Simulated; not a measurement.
Geometry optimisation: input, command and trajectory.

```yaml
crystal:
  lattice:
    - [-6.5091285393, 0.0, 0.0]
    - [-3.2545642697, 5.6370706715, 0.0]
    - [-3.2545642697, 1.8790235572, -5.3170062699]
  atoms:
    - { symbol: Hf, position: [0.2520411672, 0.749119171, 0.7476268989] }
    - { symbol: Hf, position: [0.2519443377, 0.2519024182, 0.7542555846] }
    - { symbol: Hf, position: [0.7451709959, 0.7547435151, 0.7500462642] }
    - { symbol: Hf, position: [0.7464345585, 0.2471095528, 0.7574261995] }
    - { symbol: Hf, position: [0.7581727667, 0.2444533561, 0.245291152] }
    - { symbol: Hf, position: [0.754079526, 0.7489701846, 0.2410355371] }
    - { symbol: Hf, position: [0.2524253908, 0.2524568846, 0.2369959766] }
    - { symbol: Hf, position: [0.2557603671, 0.7470750408, 0.2467359195] }
    - { symbol: C, position: [0.5072755426, 0.9981885737, 0.9969843797] }
    - { symbol: C, position: [0.4979035249, 0.4993181071, 0.0032917952] }
    - { symbol: C, position: [0.9980157218, 0.9949260906, 0.0067737232] }
    - { symbol: C, position: [0.0026767855, 0.4933389058, 0.0007787964] }
    - { symbol: "N", position: [0.9992116418, 0.4980907516, 0.4990100963] }
    - { symbol: "N", position: [1.06516e-05, 0.9994633913, 0.5040719947] }
    - { symbol: "N", position: [0.4979976256, 0.0018452415, 0.4989832388] }
  symmetry: { detect: false }
basis:
  ecutwfc: 420
kpoints:
  mp_grid: { grid: [3, 3, 3], shift: [0.0, 0.0, 0.0] }
hamiltonian:
  xc: pbe
scf:
  occupations: { method: gaussian, width: 0.1 }
  lower_state_search: "off"
output:
  forces: true
  stress: true
  eigenvalues: true
relax:
  adjacent_minimum: "off"
  f_tol: 0.04
  max_steps: 50
  cell: { stress_tol: 0.3 }
```

```bash
dft run input.yaml --threads 4 --pin off --max-ram 9216MiB --backend cpu --events-out ev --progress --plain --runs-dir out
```

Computed with an electronic-structure code, DFT PBE, scalar-relativistic, plane waves, PAW.

Of 5 frames 5 are shown, positions in Å and forces in eV/Å; the SCF threshold varies from step to step. Steps run on the plane waves of an earlier cell, with a Pulay correction in the pressure. The basis is chosen afresh for the last frame, the zero of the energies, and can be on the way; energy and pressure step there, also at an unchanged geometry. The mark taken_back stands on steps that the optimiser undid.

```xyz
15
Lattice="-6.5091 0.0000 0.0000 -3.2546 5.6371 0.0000 -3.2546 1.8790 -5.3170" Properties=species:S:1:pos:R:3:forces:R:3 pbc="T T T" step=1 free_energy_over_end_meV_per_atom=21.40 pressure_GPa=-0.27
Hf   -6.5118    5.6276   -3.9751   -0.0060    1.1730   -0.8080
Hf   -4.9145    2.8373   -4.0104    1.5430   -0.9480   -0.1100
Hf   -9.7478    5.6639   -3.9880   -0.1420   -0.6890   -0.0440
Hf   -8.1280    2.8162   -4.0272   -1.3900   -0.3860    0.0230
Hf   -6.5289    1.8389   -1.3042    0.4130   -0.6480    0.2550
Hf   -8.1304    4.6749   -1.2816   -1.1110    0.4940   -0.1100
Hf   -3.2360    1.8684   -1.2601   -0.4660    0.1060   -1.0080
Hf   -4.8992    4.6749   -1.3119    1.1990    0.5640    0.3900
C    -9.7953    7.5002   -5.3010    0.5470    0.0570   -0.1570
C    -4.8767    2.8209   -0.0175   -0.2170   -0.0870    0.3050
C    -9.7563    5.6212   -0.0360   -0.2620    0.0080    0.6410
C    -1.6256    2.7824   -0.0041    0.0790    0.5730    0.2380
N    -9.7491    3.7454   -2.6532   -0.1520    0.0470    0.0150
N    -4.8934    6.5812   -2.6802    0.1230   -0.1050    0.3530
N    -4.8715    0.9480   -2.6531   -0.1590   -0.1590    0.0160
15
Lattice="-6.5838 -0.0010 0.0019 -3.2910 5.6969 -0.0066 -3.2900 1.9057 -5.2913" Properties=species:S:1:pos:R:3:forces:R:3 pbc="T T T" step=2 free_energy_over_end_meV_per_atom=65.22 pressure_GPa=0.45 taken_back
Hf   -6.5726    5.8438   -4.0461   -0.0330   -2.8130    1.3710
Hf   -4.8032    2.7883   -4.0495   -2.7630    1.2380    1.2690
Hf   -9.9019    5.6713   -4.0031    0.1960    0.4250   -0.2710
Hf   -8.3267    2.7884   -3.9935    2.0840    1.0410    0.5550
Hf   -6.5646    1.7976   -1.2492   -0.3840    1.6440   -1.2390
Hf   -8.3391    4.7970   -1.2559    2.0130   -0.9330   -1.0560
Hf   -3.3343    1.8910   -1.3425    0.5560   -0.2720    1.1330
Hf   -4.8000    4.7794   -1.2018   -2.5270   -0.6170   -1.9240
C    -9.8833    7.5996   -5.2862    0.1500   -0.0810   -0.0830
C    -4.9315    2.8279    0.0212   -0.0040    0.1150   -0.1210
C    -9.8540    5.7169    0.0172    0.1630   -0.1590   -0.3950
C    -1.6775    2.8213   -0.0401    0.3280    0.2230    0.4490
N    -9.8793    3.8020   -2.6376   -0.0250   -0.0830   -0.0160
N    -4.9208    6.6275   -2.6279   -0.1440    0.0460   -0.1780
N    -4.9761    0.9225   -2.6836    0.3920    0.2290    0.5060
15
Lattice="-6.5187 -0.0012 0.0006 -3.2583 5.6463 0.0028 -3.2585 1.8793 -5.2995" Properties=species:S:1:pos:R:3:forces:R:3 pbc="T T T" step=3 free_energy_over_end_meV_per_atom=0.06 pressure_GPa=0.20
Hf   -6.5193    5.6752   -3.9987    0.0030   -0.0230   -0.0210
Hf   -4.8547    2.7919   -4.0016   -0.0280    0.0060   -0.0040
Hf   -9.7785    5.6343   -3.9968   -0.0020   -0.0060   -0.0540
Hf   -8.1836    2.7910   -4.0011    0.0100    0.0180   -0.0070
Hf   -6.5200    1.8320   -1.2891   -0.0010    0.0240    0.0070
Hf   -8.1842    4.7158   -1.2869    0.0240   -0.0170    0.0050
Hf   -3.2603    1.8742   -1.2906   -0.0080   -0.0180    0.0270
Hf   -4.8549    4.7157   -1.2873   -0.0270    0.0030    0.0050
C    -9.7790    7.5167   -5.2915    0.0160    0.0000   -0.0130
C    -4.8904    2.8149    0.0040   -0.0010   -0.0120    0.0230
C    -9.7789    5.6368    0.0069    0.0030   -0.0060    0.0080
C    -1.6319    2.8129    0.0046    0.0130    0.0290    0.0140
N    -9.7788    3.7541   -2.6441   -0.0010   -0.0120    0.0030
N    -4.8884    6.5767   -2.6433   -0.0120    0.0080    0.0020
N    -4.8914    0.9299   -2.6459    0.0120    0.0060    0.0030
15
Lattice="-6.5205 -0.0002 0.0001 -3.2601 5.6472 0.0003 -3.2601 1.8821 -5.3014" Properties=species:S:1:pos:R:3:forces:R:3 pbc="T T T" step=4 free_energy_over_end_meV_per_atom=0.04 pressure_GPa=0.08
Hf   -6.5221    5.6781   -4.0034   -0.0010   -0.0010    0.0010
Hf   -4.8577    2.7949   -4.0036   -0.0010    0.0000    0.0010
Hf   -9.7824    5.6382   -4.0030    0.0000    0.0010   -0.0030
Hf   -8.1867    2.7948   -4.0035    0.0010    0.0010    0.0010
Hf   -6.5223    1.8340   -1.2901   -0.0010    0.0010   -0.0010
Hf   -8.1867    4.7172   -1.2900    0.0010    0.0000    0.0000
Hf   -3.2620    1.8739   -1.2905   -0.0010   -0.0010    0.0030
Hf   -4.8577    4.7173   -1.2899   -0.0010    0.0000   -0.0010
C    -9.7824    7.5207   -5.2972    0.0010    0.0000   -0.0010
C    -4.8922    2.8150    0.0040    0.0000    0.0000    0.0000
C    -9.7825    5.6385    0.0042    0.0000    0.0000    0.0000
C    -1.6320    2.8151    0.0040    0.0010    0.0010    0.0000
N    -9.7825    3.7560   -2.6467    0.0000    0.0000    0.0000
N    -4.8920    6.5797   -2.6466    0.0000    0.0000    0.0000
N    -4.8922    0.9324   -2.6469    0.0000    0.0000    0.0000
15
Lattice="-6.5205 -0.0002 0.0001 -3.2601 5.6472 0.0003 -3.2601 1.8821 -5.3014" Properties=species:S:1:pos:R:3:forces:R:3 pbc="T T T" step=5 free_energy_over_end_meV_per_atom=0.00 pressure_GPa=0.08
Hf   -6.5221    5.6781   -4.0034   -0.0010   -0.0010    0.0010
Hf   -4.8577    2.7949   -4.0036   -0.0010    0.0000    0.0010
Hf   -9.7824    5.6382   -4.0030    0.0000    0.0010   -0.0030
Hf   -8.1867    2.7948   -4.0035    0.0010    0.0010    0.0010
Hf   -6.5223    1.8340   -1.2901   -0.0010    0.0010   -0.0010
Hf   -8.1867    4.7172   -1.2900    0.0010    0.0000    0.0000
Hf   -3.2620    1.8739   -1.2905   -0.0010   -0.0010    0.0030
Hf   -4.8577    4.7173   -1.2899   -0.0010    0.0000   -0.0010
C    -9.7824    7.5207   -5.2972    0.0010    0.0000   -0.0010
C    -4.8922    2.8150    0.0040    0.0000    0.0000    0.0000
C    -9.7825    5.6385    0.0042    0.0000    0.0000    0.0000
C    -1.6320    2.8151    0.0040    0.0010    0.0010    0.0000
N    -9.7825    3.7560   -2.6467    0.0000    0.0000    0.0000
N    -4.8920    6.5797   -2.6466    0.0000    0.0000    0.0000
N    -4.8922    0.9324   -2.6469    0.0000    0.0000    0.0000
```

Time: 110 s on 4 threads of Arm Neoverse V1, with other jobs on the host, peak memory 1 GiB.

The k mesh is coarse. Spin–orbit coupling is left out, which can shift energies with elements as heavy as these. Spin polarisation was left out, and a magnetic state may lie lower.